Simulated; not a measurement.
Ba₂Bi₃: a bulk modulus from differences

The cell was found by a structure search, and a measured cell (COD) relaxes into it.

Method: DFT PBE, scalar-relativistic, plane waves, PAW. The final run on the 5-atom cell used 420 eV, a Γ-centred 8×8×8 mesh, 0.10 eV smearing and no spin polarisation.

```
CELL_PARAMETERS angstrom
-2.44433 3.96082 5.13260
2.44433 -3.96082 5.13260
2.44433 3.96082 -5.13260
ATOMIC_POSITIONS crystal
Ba 0.77799 0.77799 0.00000
Ba 0.22201 0.22201 0.00000
Bi 0.79438 0.50000 0.29438
Bi 0.20562 0.50000 0.70562
Bi 0.50000 0.00000 0.50000
```

The cell was set to several volumes, with shape and atoms relaxed at each where symmetry leaves them free. Pressure is positive in compression, and energies count from the lowest row. No row has a gap on its mesh.

```tsv
row	V (Å³/atom)	P (GPa)	ΔE (meV/atom)
1	34.983	5.36	71.1
2	36.175	?	?
3	37.368	2.25	15.7
4	38.561	1.04	3.7
5	39.753	-0.01	0.0
6	40.946	-0.89	3.4
7	42.138	-1.64	12.9
8	43.729	-2.47	33.5
```

Question: Find B = −V·ΔP/ΔV from rows 4 and 6 and from rows 1 and 3, and from the two its slope B′ and its value B0 at zero pressure.

Answer: Rows 4 and 6 give −(38.561 + 40.946)/2 × (-0.89 − (1.04))/(40.946 − 38.561) = 32.2 GPa at a mean pressure of 0.08 GPa. Rows 1 and 3 give −(34.983 + 37.368)/2 × (2.25 − (5.36))/(37.368 − 34.983) = 47.2 GPa at a mean pressure of 3.81 GPa. So B′ = (47.2 − 32.2)/(3.81 − (0.08)) = 4.02 and B0 = 32.2 − 4.02 × (0.08) = 31.9 GPa. A third-order Birch–Murnaghan fit to all the energies gives B0 = 31.8 GPa and B′ = 4.3.

Question: Estimate the pressure and energy of row 2.

Answer: From row 5, V0 = 39.753 × (1 + (-0.01)/31.9) = 39.741 Å³/atom. Murnaghan's form P = (B0/B′)·[(V0/V)^B′ − 1] gives (31.9/4.02) × [(39.741/36.175)^4.02 − 1] = 3.64 GPa; the computed pressure is 3.69 GPa, so the estimate is off by -0.05 GPa. The work of compression from row 3, with the mean of the two pressures, gives ΔE = 15.7 + (3.64 + 2.25)/2 × (37.368 − 36.175)/160.2 × 1000 = 37.6 meV/atom (1 eV/Å³ = 160.2 GPa); the computed value is 37.6 meV/atom.

These runs have no spin–orbit coupling, which can matter for Bi. All volumes keep the k mesh of the relaxed cell. A later test with randomly moved atoms came back to the same energy, though modes that don't fit the test's cell weren't probed.

Wall time of the runs with 5 atoms in the input, where recorded: PBE fixed-volume relaxation (7 runs), 79 s to 2.3 min each; PBE cell relaxation (4 runs), 89 s to 5.5 min each. They ran on one thread of Intel Xeon at 2.7 GHz. Launch command: `dft run input.yaml --threads 1 --pin off --max-ram 2560MiB --backend cpu --events-out ev --progress --plain --runs-dir out`. This isn't a like-for-like benchmark. The hosts were shared, and the program was a development build.
